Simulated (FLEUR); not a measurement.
# TiAu (P-6m2) in FLEUR: a series of runs

The runs below take TiAu through band structure, equation of state, with SCAN.

Program: FLEUR MaX-R8.1 (later development tree). These are calculated values, not measurements. Logs are shortened: lines on timing, memory, paths and dates and some standing lists are left out, and cuts for length are marked.

### 1 The crystal as given

Symmetry: P-6m2, No. 187, hexagonal system. The conventional cell has a = 2.986 Å, b = 2.986 Å, c = 4.554 Å, α = 90.00°, β = 90.00°, γ = 120.00°. Au (site symmetry -6m2) has 6 Ti at 2.86 Å and 6 Au at 2.99 Å as nearest neighbours. Around Ti (site symmetry -6m2) lie 6 Au at 2.86 Å and 6 Ti at 2.99 Å.

Measurements of this composition are mostly on another form, of space group No. 51.

### 2 Band structure, SCAN

The input, inp.xml:

```xml
<?xml version="1.0" encoding="UTF-8" standalone="no"?>
<fleurInput fleurInputVersion="0.39">
   <comment>
      TiAu                                                                                                
   </comment>
   <calculationSetup>
      <cutoffs Kmax="4.1" Gmax="12.7" GmaxXC="12.7" numbands="0"/>
      <scfLoop itmax="80" minDistance="0.0001" maxIterBroyd="30" imix="Anderson" alpha="0.05" precondParam="0.0" spinf="2.0" sdNocoIR="T"/>
      <coreElectrons ctail="F" frcor="F" kcrel="0" coretail_lmax="0"/>
      <xcFunctional name="LibXC" relativisticCorrections="F">
         <LibXCName exchange="mgga_x_scan" correlation="mgga_c_scan"/>
         <AuxGGA exchange="117" correlation="130"/>
      </xcFunctional>
      <magnetism jspins="1"/>
      <soc l_soc="F" theta="0.0" phi="0.0" spav="F"/>
      <expertModes spex="0" secvar="F"/>
      <geometryOptimization l_f="F" forcealpha="1.0" forcemix="BFGS" epsdisp="0.00001" epsforce="0.00001"/>
      <ldaU l_linMix="F" mixParam="0.05" spinf="1.0"/>
   </calculationSetup>
   <cell>
      <bzIntegration valenceElectrons="31.0" mode="hist" fermiSmearingEnergy="0.00183747">
         <kPointListSelection listName="default-1"/>
         <!-- k-points included here -->
         <xi:include xmlns:xi="http://www.w3.org/2001/XInclude" href="kpts.xml"> </xi:include>
      </bzIntegration>
      <!-- symmetry operations included here -->
[... 33 lines left out ...]
         </electronConfig>
         <energyParameters s="4" p="4" d="3" f="4"/>
         <lo type="SCLO" l="0" n="3" eDeriv="0"/>
         <lo type="SCLO" l="1" n="3" eDeriv="0"/>
         <lo type="SCLO" l="1" n="3" eDeriv="1"/>
         <lo type="SCLO" l="2" n="3" eDeriv="2"/>
         <lo type="SCLO" l="3" n="4" eDeriv="2"/>
      </species>
   </atomSpecies>
   <atomGroups>
      <atomGroup species="Gold (Au)">
         <relPos label="                   1">1.000/3.000 -1.000/3.000 1.000/2.000</relPos>
         <force calculate="T" relaxXYZ="TTT"/>
      </atomGroup>
      <atomGroup species="Titanium (Ti)">
         <relPos label="                   2">.0000000000 .0000000000 .0000000000</relPos>
         <force calculate="T" relaxXYZ="TTT"/>
      </atomGroup>
   </atomGroups>
   <output dos="F" band="F" slice="F">
      <checks vchk="F" cdinf="F"/>
      <bandDOS minEnergy="-.5*Htr" maxEnergy="0.5*Htr" sigma="0.015" storeEVData="T"/>
      <vacuumDOS vacdos="F" integ="F" star="F" nstars="0" locx1="0.0" locy1="0.0" locx2="0.0" locy2="0.0" nstm="0" tworkf="0.0"/>
      <unfoldingBand unfoldBand="F" supercellX="1" supercellY="1" supercellZ="1"/>
      <plotting iplot="0" polar="F">
         <plot TwoD="T" vec1="  1.0  0.0  0.0" vec2="  0.0  1.0  0.0" vec3="  0.0  0.0  1.0" zero="  0.0  0.0  0.0" file="plot"/>
      </plotting>
      <chargeDensitySlicing numkpt="0" minEigenval="0.0" maxEigenval="0.0" nnne="0" pallst="F"/>
      <specialOutput eonly="F"/>
      <moessbauerParams electricFieldGradient="T" isomerShift="T" coreHyperfine="T" valenceHyperfine="T"/>
      <magneticCircularDichroism mcd="F" energyLo="-10.0" energyUp="0.0"/>
   </output>
  <!-- We include the file relax.xml here to enable relaxations (see documentation) -->
  <xi:include xmlns:xi="http://www.w3.org/2001/XInclude" href="relax.xml"> <xi:fallback/> </xi:include>
</fleurInput>
```

The input, crystal.txt:

```
TiAu
&input cartesian=F /
2.9864759274  0.0000000000  0.0000000000
-1.4932379637  2.5863640209  0.0000000000
0.0000000000  0.0000000000  4.5540180000
1.8897261246
1.0 1.0 1.0

2
79 0.3333333333  0.6666666667  0.5000000000
22 0.0000000000  0.0000000000  0.0000000000

&kpt div1=10 div2=10 div3=6 gamma=T /
```

The input, inp.xml (bands):

```
<?xml version="1.0" encoding="UTF-8" standalone="no"?>
<fleurInput fleurInputVersion="0.39">
   <comment>
      TiAu                                                                                                
   </comment>
   <calculationSetup>
      <cutoffs Kmax="4.1" Gmax="12.7" GmaxXC="12.7" numbands="0"/>
      <scfLoop itmax="80" minDistance="0.0001" maxIterBroyd="30" imix="Anderson" alpha="0.05" precondParam="0.0" spinf="2.0" sdNocoIR="T"/>
      <coreElectrons ctail="F" frcor="F" kcrel="0" coretail_lmax="0"/>
      <xcFunctional name="LibXC" relativisticCorrections="F">
         <LibXCName exchange="mgga_x_scan" correlation="mgga_c_scan"/>
         <AuxGGA exchange="117" correlation="130"/>
      </xcFunctional>
      <magnetism jspins="1"/>
      <soc l_soc="F" theta="0.0" phi="0.0" spav="F"/>
      <expertModes spex="0" secvar="F"/>
      <geometryOptimization l_f="F" forcealpha="1.0" forcemix="BFGS" epsdisp="0.00001" epsforce="0.00001"/>
      <ldaU l_linMix="F" mixParam="0.05" spinf="1.0"/>
   </calculationSetup>
   <cell>
      <bzIntegration valenceElectrons="31.0" mode="hist" fermiSmearingEnergy="0.00183747">
         <kPointListSelection listName="path-1"/>
         <!-- k-points included here -->
         <xi:include xmlns:xi="http://www.w3.org/2001/XInclude" href="kpts.xml"> </xi:include>
      </bzIntegration>
      <!-- symmetry operations included here -->
[... 33 lines left out ...]
         </electronConfig>
         <energyParameters s="4" p="4" d="3" f="4"/>
         <lo type="SCLO" l="0" n="3" eDeriv="0"/>
         <lo type="SCLO" l="1" n="3" eDeriv="0"/>
         <lo type="SCLO" l="1" n="3" eDeriv="1"/>
         <lo type="SCLO" l="2" n="3" eDeriv="2"/>
         <lo type="SCLO" l="3" n="4" eDeriv="2"/>
      </species>
   </atomSpecies>
   <atomGroups>
      <atomGroup species="Gold (Au)">
         <relPos label="                   1">1.000/3.000 -1.000/3.000 1.000/2.000</relPos>
         <force calculate="T" relaxXYZ="TTT"/>
      </atomGroup>
      <atomGroup species="Titanium (Ti)">
         <relPos label="                   2">.0000000000 .0000000000 .0000000000</relPos>
         <force calculate="T" relaxXYZ="TTT"/>
      </atomGroup>
   </atomGroups>
   <output dos="F" band="T" slice="F">
      <checks vchk="F" cdinf="F"/>
      <bandDOS minEnergy="-.5*Htr" maxEnergy="0.5*Htr" sigma="0.015" storeEVData="T"/>
      <vacuumDOS vacdos="F" integ="F" star="F" nstars="0" locx1="0.0" locy1="0.0" locx2="0.0" locy2="0.0" nstm="0" tworkf="0.0"/>
      <unfoldingBand unfoldBand="F" supercellX="1" supercellY="1" supercellZ="1"/>
      <plotting iplot="0" polar="F">
         <plot TwoD="T" vec1="  1.0  0.0  0.0" vec2="  0.0  1.0  0.0" vec3="  0.0  0.0  1.0" zero="  0.0  0.0  0.0" file="plot"/>
      </plotting>
      <chargeDensitySlicing numkpt="0" minEigenval="0.0" maxEigenval="0.0" nnne="0" pallst="F"/>
      <specialOutput eonly="F"/>
      <moessbauerParams electricFieldGradient="T" isomerShift="T" coreHyperfine="T" valenceHyperfine="T"/>
      <magneticCircularDichroism mcd="F" energyLo="-10.0" energyUp="0.0"/>
   </output>
  <!-- We include the file relax.xml here to enable relaxations (see documentation) -->
  <xi:include xmlns:xi="http://www.w3.org/2001/XInclude" href="relax.xml"> <xi:fallback/> </xi:include>
</fleurInput>
```

Potentials or basis: all-electron, FLAPW.

Run with:

```sh
> inpgen -f crystal.txt -profile fastHighL
> # inp.xml edited to the form shown
> fleur_MPI
> fleur_MPI   # second run, on inp.xml (bands)
```

The log of the run:

```text
Welcome to FLEUR        (www.flapw.de)
      MaX-Release 8.1          (www.max-centre.eu)
 func_ids         267         263         267         263
 MetaGGA potential functional detected - V_tau will be computed
 Auxiliary Potential for radial basis: exchange=         117  correlation=         130
The functional 'SCAN exchange of Sun, Ruzsinszky, and Perdew' is an exchange functional, it belongs to the 'MGGA' family and is defined in the reference(s):
[1] J. Sun, A. Ruzsinszky, and J. P. Perdew.,  Phys. Rev. Lett. 115, 036402 (2015)
The functional 'SCAN correlation of Sun, Ruzsinszky, and Perdew' is a correlation functional, it belongs to the 'MGGA' family and is defined in the reference(s):
[1] J. Sun, A. Ruzsinszky, and J. P. Perdew.,  Phys. Rev. Lett. 115, 036402 (2015)
 Using same functional for VXC and EXC

 ========== k-point set info ==========
 Selected k-point list: default-1
 k-point list type: mesh
 10 x 10 x 6
 Number of k points: 56

 ------------Calculation Setup---------------------------
 Number of MPI-tasks      :            1
 Number of PE/node        :            1
 Number of OMP-threads    :            1
 Most efficient MPI parallelization for:
           1           2           4           7           8          14          28          56
 Additional eigenvalue parallelization possible
 Number of basis functions:          357
 Approximate size of matrices (H+S) per k-point:         0.004 GB
 --------------------------------------------------------
The functional 'Hammer, Hansen, and Norskov' is an exchange functional, it belongs to the 'GGA' family and is defined in the reference(s):
[1] B. Hammer, L. B. Hansen, and J. K. Nørskov.,  Phys. Rev. B 59, 7413 (1999)
The functional 'Perdew, Burke & Ernzerhof' is a correlation functional, it belongs to the 'GGA' family and is defined in the reference(s):
[1] J. P. Perdew, K. Burke, and M. Ernzerhof.,  Phys. Rev. Lett. 77, 3865 (1996)
[2] J. P. Perdew, K. Burke, and M. Ernzerhof.,  Phys. Rev. Lett. 78, 1396 (1997)
 Using same functional for VXC and EXC
 Using auxiliary GGA potential for the first iteration of MetaGGA calculation.
 Reset of history
 Reset of history
 Iteration:     1   Distance:      52.10420275 me/bohr^3
The functional 'Hammer, Hansen, and Norskov' is an exchange functional, it belongs to the 'GGA' family and is defined in the reference(s):
[1] B. Hammer, L. B. Hansen, and J. K. Nørskov.,  Phys. Rev. B 59, 7413 (1999)
The functional 'Perdew, Burke & Ernzerhof' is a correlation functional, it belongs to the 'GGA' family and is defined in the reference(s):
[1] J. P. Perdew, K. Burke, and M. Ernzerhof.,  Phys. Rev. Lett. 77, 3865 (1996)
[2] J. P. Perdew, K. Burke, and M. Ernzerhof.,  Phys. Rev. Lett. 78, 1396 (1997)
 Using same functional for VXC and EXC
 Iteration:     2   Distance:      46.01586327 me/bohr^3
The functional 'Hammer, Hansen, and Norskov' is an exchange functional, it belongs to the 'GGA' family and is defined in the reference(s):
[1] B. Hammer, L. B. Hansen, and J. K. Nørskov.,  Phys. Rev. B 59, 7413 (1999)
The functional 'Perdew, Burke & Ernzerhof' is a correlation functional, it belongs to the 'GGA' family and is defined in the reference(s):
[1] J. P. Perdew, K. Burke, and M. Ernzerhof.,  Phys. Rev. Lett. 77, 3865 (1996)
[2] J. P. Perdew, K. Burke, and M. Ernzerhof.,  Phys. Rev. Lett. 78, 1396 (1997)
 Using same functional for VXC and EXC
 Iteration:     3   Distance:      43.54572830 me/bohr^3
The functional 'Hammer, Hansen, and Norskov' is an exchange functional, it belongs to the 'GGA' family and is defined in the reference(s):
[1] B. Hammer, L. B. Hansen, and J. K. Nørskov.,  Phys. Rev. B 59, 7413 (1999)
The functional 'Perdew, Burke & Ernzerhof' is a correlation functional, it belongs to the 'GGA' family and is defined in the reference(s):
[1] J. P. Perdew, K. Burke, and M. Ernzerhof.,  Phys. Rev. Lett. 77, 3865 (1996)
[2] J. P. Perdew, K. Burke, and M. Ernzerhof.,  Phys. Rev. Lett. 78, 1396 (1997)
 Using same functional for VXC and EXC
 Iteration:     4   Distance:      20.80792450 me/bohr^3
The functional 'Hammer, Hansen, and Norskov' is an exchange functional, it belongs to the 'GGA' family and is defined in the reference(s):
[1] B. Hammer, L. B. Hansen, and J. K. Nørskov.,  Phys. Rev. B 59, 7413 (1999)
The functional 'Perdew, Burke & Ernzerhof' is a correlation functional, it belongs to the 'GGA' family and is defined in the reference(s):
[1] J. P. Perdew, K. Burke, and M. Ernzerhof.,  Phys. Rev. Lett. 77, 3865 (1996)
[2] J. P. Perdew, K. Burke, and M. Ernzerhof.,  Phys. Rev. Lett. 78, 1396 (1997)
 Using same functional for VXC and EXC
 Iteration:     5   Distance:       9.68408550 me/bohr^3
The functional 'Hammer, Hansen, and Norskov' is an exchange functional, it belongs to the 'GGA' family and is defined in the reference(s):
[1] B. Hammer, L. B. Hansen, and J. K. Nørskov.,  Phys. Rev. B 59, 7413 (1999)
The functional 'Perdew, Burke & Ernzerhof' is a correlation functional, it belongs to the 'GGA' family and is defined in the reference(s):
[1] J. P. Perdew, K. Burke, and M. Ernzerhof.,  Phys. Rev. Lett. 77, 3865 (1996)
[2] J. P. Perdew, K. Burke, and M. Ernzerhof.,  Phys. Rev. Lett. 78, 1396 (1997)
 Using same functional for VXC and EXC
 Iteration:     6   Distance:       5.89597395 me/bohr^3
The functional 'Hammer, Hansen, and Norskov' is an exchange functional, it belongs to the 'GGA' family and is defined in the reference(s):
[1] B. Hammer, L. B. Hansen, and J. K. Nørskov.,  Phys. Rev. B 59, 7413 (1999)
The functional 'Perdew, Burke & Ernzerhof' is a correlation functional, it belongs to the 'GGA' family and is defined in the reference(s):
[1] J. P. Perdew, K. Burke, and M. Ernzerhof.,  Phys. Rev. Lett. 77, 3865 (1996)
[2] J. P. Perdew, K. Burke, and M. Ernzerhof.,  Phys. Rev. Lett. 78, 1396 (1997)
 Using same functional for VXC and EXC
[... 54 lines left out ...]
[2] J. P. Perdew, K. Burke, and M. Ernzerhof.,  Phys. Rev. Lett. 78, 1396 (1997)
 Using same functional for VXC and EXC
 Iteration:    15   Distance:       0.00266535 me/bohr^3
The functional 'Hammer, Hansen, and Norskov' is an exchange functional, it belongs to the 'GGA' family and is defined in the reference(s):
[1] B. Hammer, L. B. Hansen, and J. K. Nørskov.,  Phys. Rev. B 59, 7413 (1999)
The functional 'Perdew, Burke & Ernzerhof' is a correlation functional, it belongs to the 'GGA' family and is defined in the reference(s):
[1] J. P. Perdew, K. Burke, and M. Ernzerhof.,  Phys. Rev. Lett. 77, 3865 (1996)
[2] J. P. Perdew, K. Burke, and M. Ernzerhof.,  Phys. Rev. Lett. 78, 1396 (1997)
 Using same functional for VXC and EXC
 Iteration:    16   Distance:       0.00094791 me/bohr^3
The functional 'Hammer, Hansen, and Norskov' is an exchange functional, it belongs to the 'GGA' family and is defined in the reference(s):
[1] B. Hammer, L. B. Hansen, and J. K. Nørskov.,  Phys. Rev. B 59, 7413 (1999)
The functional 'Perdew, Burke & Ernzerhof' is a correlation functional, it belongs to the 'GGA' family and is defined in the reference(s):
[1] J. P. Perdew, K. Burke, and M. Ernzerhof.,  Phys. Rev. Lett. 77, 3865 (1996)
[2] J. P. Perdew, K. Burke, and M. Ernzerhof.,  Phys. Rev. Lett. 78, 1396 (1997)
 Using same functional for VXC and EXC
 Iteration:    17   Distance:       0.00047714 me/bohr^3
The functional 'Hammer, Hansen, and Norskov' is an exchange functional, it belongs to the 'GGA' family and is defined in the reference(s):
[1] B. Hammer, L. B. Hansen, and J. K. Nørskov.,  Phys. Rev. B 59, 7413 (1999)
The functional 'Perdew, Burke & Ernzerhof' is a correlation functional, it belongs to the 'GGA' family and is defined in the reference(s):
[1] J. P. Perdew, K. Burke, and M. Ernzerhof.,  Phys. Rev. Lett. 77, 3865 (1996)
[2] J. P. Perdew, K. Burke, and M. Ernzerhof.,  Phys. Rev. Lett. 78, 1396 (1997)
 Using same functional for VXC and EXC
 Iteration:    18   Distance:       0.00012705 me/bohr^3
The functional 'Hammer, Hansen, and Norskov' is an exchange functional, it belongs to the 'GGA' family and is defined in the reference(s):
[1] B. Hammer, L. B. Hansen, and J. K. Nørskov.,  Phys. Rev. B 59, 7413 (1999)
The functional 'Perdew, Burke & Ernzerhof' is a correlation functional, it belongs to the 'GGA' family and is defined in the reference(s):
[1] J. P. Perdew, K. Burke, and M. Ernzerhof.,  Phys. Rev. Lett. 77, 3865 (1996)
[2] J. P. Perdew, K. Burke, and M. Ernzerhof.,  Phys. Rev. Lett. 78, 1396 (1997)
 Using same functional for VXC and EXC
 Iteration:    19   Distance:       0.00005605 me/bohr^3

 ********************************************************************
 Run finished successfully
 Stop message:
   all done
 ********************************************************************
```

It took 1.9 min on 1 thread of Intel Xeon at 2.70GHz, shared host; peak memory 0.12 GiB.

What came out:

```
Free energy                                           : -541536.4660 eV
Band gap along the path                               : none (metal or under the smearing width)
Valence electrons inside the program's atomic spheres : Au 17.52; Ti 10.43 (radii Au 2.5, Ti 2.5 bohr)
```

Levels at the corners of the path, in eV from the Fermi level:
```tsv
point	band 14	band 15	band 16	band 17	band 18	band 19
Γ	-3.84	-0.94	-0.09	0.87	0.87	2.36
M	-2.31	-0.69	-0.40	0.60	2.38	3.26
K	-0.26	-0.23	-0.11	1.29	1.74	3.04
Γ	-3.84	-0.94	-0.09	0.87	0.87	2.36
A	-3.88	-3.88	-0.03	1.17	1.17	2.32
L	-1.57	-1.24	0.49	0.74	1.47	2.77
H	-0.72	-0.65	-0.24	0.36	2.28	4.32
A	-3.88	-3.88	-0.03	1.17	1.17	2.32
L	-1.57	-1.24	0.49	0.74	1.47	2.77
M	-2.31	-0.69	-0.40	0.60	2.38	3.26
K	-0.26	-0.23	-0.11	1.29	1.74	3.04
H	-0.72	-0.65	-0.24	0.36	2.28	4.32
```

Core levels (eV from the Fermi level):
| atom | levels |
| --- | --- |
| 1 Au | 1s1/2 -80657.6, 2s1/2 -14217.8, 2p1/2 -13630.6, 2p3/2 -11794.8, 3s1/2 -3353.7, 3p1/2 -3090.4, 3p3/2 -2685.3, 4s1/2 -726.2, 3d3/2 -2249.7, 3d5/2 -2162.6, 4p1/2 -614.0, 4p3/2 -516.9, 4d3/2 -333.7, 4d5/2 -315.6, 4f5/2 -80.7, 4f7/2 -76.9 |
| 2 Ti | 1s1/2 -4863.8, 2s1/2 -532.1, 2p1/2 -443.0, 2p3/2 -437.2 |

Caveat: the meta-GGA is that of a development version, with a GGA for the radial functions and cores and without core tails; spin-orbit coupling is left out, which moves the levels of the heavy elements.

(Continued in part 2 of 2.)
